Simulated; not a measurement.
# Na2S: the band gap up the ladder of functionals

An exercise on one series of results from a longer session: the logs are not shown, and one member is left open.

Program: an electronic-structure code. PAW datasets, plane waves. Calculated at 0 K for a non-magnetic cell.

### The cell

The cell was relaxed beforehand with r2SCAN.

Space group Fm-3m (No. 225), cubic; a = 6.511 Å in the conventional setting, 23.00 Å³ an atom. Near Na stand 4 S at 2.82 Å; near S stand 8 Na at 2.82 Å.

As a file:

```
Na S
1.0
     0.00000    3.25543    3.25543
     3.25543    0.00000    3.25543
     3.25543    3.25543    0.00000
Na S
2 1
Cartesian
  1.6277 1.6277 1.6277
  4.8831 4.8831 4.8831
  0.0000 0.0000 0.0000
```

The first run:

input.yaml

```yaml
crystal:
  lattice:
    - [0.0, 3.2554286216, 3.2554286216]
    - [3.2554286216, 0.0, 3.2554286216]
    - [3.2554286216, 3.2554286216, 0.0]
  atoms:
    - { symbol: Na, position: [0.25, 0.25, 0.25] }
    - { symbol: Na, position: [0.75, 0.75, 0.75] }
    - { symbol: S, position: [0.0, 0.0, 0.0] }
kpoints:
  mp_grid: { grid: [8, 8, 8] }
  band_path:
    path:
      - [[0.0, 0.0, 0.0], [0.5, -5.086875195846e-35, 0.5], [0.625, 0.25, 0.625]]
      - [[0.375, 0.375, 0.75], [0.0, 0.0, 0.0], [0.5, 0.5, 0.5], [0.5, 0.25, 0.75], [0.5, -5.086875195846e-35, 0.5]]
    npoints: 10
hamiltonian:
  xc: pbe
scf:
  occupations: { method: fermi_dirac, width: 0.02 }
  n_extra_bands: 4
output:
  forces: true
  stress: true
  eigenvalues: true
```

Launch:

```console
$ dft run input.yaml --threads 2 --pin off --max-ram 2211MiB --backend cpu --events-out ev --progress --plain --runs-dir out
```

Steps of the session up to this table: PBE bands along the symmetry lines; r2SCAN; Single point with HSE06; Single point with PBE0; LDA; Quasiparticle levels, G0W0@PBE; G0W0 on PBE; DDH-PBE0 at the same geometry; Hartree-Fock at the same geometry; Single point with r2SCAN0.

One of the session's tables, all rows but one given; the rest of the session is left out.

| level | gap (eV) |
| --- | --- |
| PBE | ? |
| r2SCAN | 3.09 |
| HSE06 | 3.53 |
| PBE0 | 4.20 |
| LDA | 2.29 |
| G0W0@PBE (205 empty bands) | 4.11 |
| G0W0@PBE (511 empty bands) | 4.22 |
| DDH-PBE0 | 4.45 |
| Hartree-Fock | 9.62 |
| r2SCAN0 | 4.50 |

Q: Estimate the row for PBE from the others.

**Answer.** gap (eV): 2.53. In the column «gap (eV)» it lies between LDA (2.29) and r2SCAN (3.09).

Meshes: PBE 8×8×8, r2SCAN 8×8×8, HSE06 6×6×6, PBE0 6×6×6, LDA 8×8×8, DDH-PBE0 6×6×6, Hartree-Fock 6×6×6, r2SCAN0 6×6×6

In words: The gap runs from 2.29 eV (LDA) to 9.62 eV (Hartree-Fock). PBE reaches 60 % of the G0W0@PBE value, and r2SCAN 73 %. PBE0 lies 0.67 eV above HSE06, which differs from it by screening the long-range exchange. Hartree-Fock lies above G0W0@PBE by 5.4 eV. G0W0 here is at a finite number of bands, screening cutoff and k mesh, not at the basis limit.

Limits of these values: Warnings in the runs' records: stress scf threshold loose, stress exchange threshold loose.

Time and hardware: 10 timed runs behind this (inputs of 3 atoms) took 1.2 s to 3.2 min of wall time each (median 54 s), on 2 threads (processor not recorded). Of these: LDA single point, 1.2 s; PBE band structure, 1.7 s; r2SCAN single point, 2.8 s; HSE06 single point, 49 s; PBE0 single point, 62 s; r2SCAN0 single point, 67 s. This isn't a like-for-like benchmark. The program was a development build.
